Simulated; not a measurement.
# MoW: an axial (c/a) deformation path

One table from this session's results is given with a row withheld; the runs are named, their logs left out.

Program: an electronic-structure code. Level of theory: DFT PBEsol, scalar-relativistic, plane waves, PAW. These are calculated values, not measurements.

1 further run of the same task is left out (set aside as unsound or not needed).

## The structure to begin with

Symmetry: Cmmm, No. 65, orthorhombic system. The conventional cell has a = 3.159 Å, b = 4.469 Å, c = 4.487 Å, α = 90.00°, β = 90.00°, γ = 90.00°. Mo (site symmetry mmm) has 4 Mo at 2.74 Å and 4 W at 2.74 Å as nearest neighbours. W (site symmetry mmm) has 4 W at 2.74 Å and 4 Mo at 2.74 Å as nearest neighbours.

As a file:

```
CELL_PARAMETERS angstrom
1.57928 -2.23430 0.00000
1.57928 2.23430 0.00000
0.00000 0.00000 4.48659
ATOMIC_POSITIONS crystal
Mo 0.00000 0.00000 0.00000
W 0.50000 0.50000 0.50000
```

Source of the structure: the Materials Project (structure only).

Set-up of the first run:

input.yaml

```yaml
crystal:
  lattice:
    - [1.5792827, -2.23429939, 0.0]
    - [1.5792827, 2.23429939, 0.0]
    - [0.0, 0.0, 4.48659404]
  atoms:
    - { symbol: Mo, position: [0.0, 0.0, 0.0] }
    - { symbol: W, position: [0.5, 0.5, 0.5] }
basis:
  ecutwfc: 420
kpoints:
  mp_grid: { grid: [8, 8, 4] }
hamiltonian:
  xc: pbesol
scf:
  occupations: { method: gaussian, width: 0.1 }
output:
  forces: true
  stress: true
  eigenvalues: true
```

On the command line:

```console
dft run input.yaml --threads 1 --pin off --max-ram 1228MiB --backend cpu --events-out ev --progress --plain --runs-dir out
```

Steps of the session up to this table: Probe: one point at the start; The reference: the undisturbed cell on the scan's mesh; Point ρ = 0.850; Point ρ = 1.200; Point ρ = 0.920; At ρ = 1.100.

One of the session's tables, all rows but one given; the rest of the session is left out.

```
    ρ  ΔE (meV/atom)  pressure (GPa)
0.850          186.7            -1.9
0.920              ?               ?
1.000            0.0            -5.8
1.100           86.8            -3.7
1.200          304.5             1.8
```

**Question.** Estimate the row for ρ = 0.920.

Worked estimate for «ΔE (meV/atom)». A straight line through the neighbours (0.850, 186.7) and (1.000, 0.0) gives 186.7 + (0.0 − 186.7) × (0.920 − 0.850) / (1.000 − 0.850) = 99.6; a parabola fitted to 3 rows on both sides gives 52.2.

As computed: ΔE (meV/atom): 50.8; pressure (GPa): -4.8. In «ΔE (meV/atom)» the line misses by +48.8 and the parabola by +1.4.

Cost: 6 of the runs behind this (PBEsol single point; inputs of 2 atoms) took 2.1 to 30 s of wall time each (median 24 s), on one thread (processor not recorded). The program was a development build.
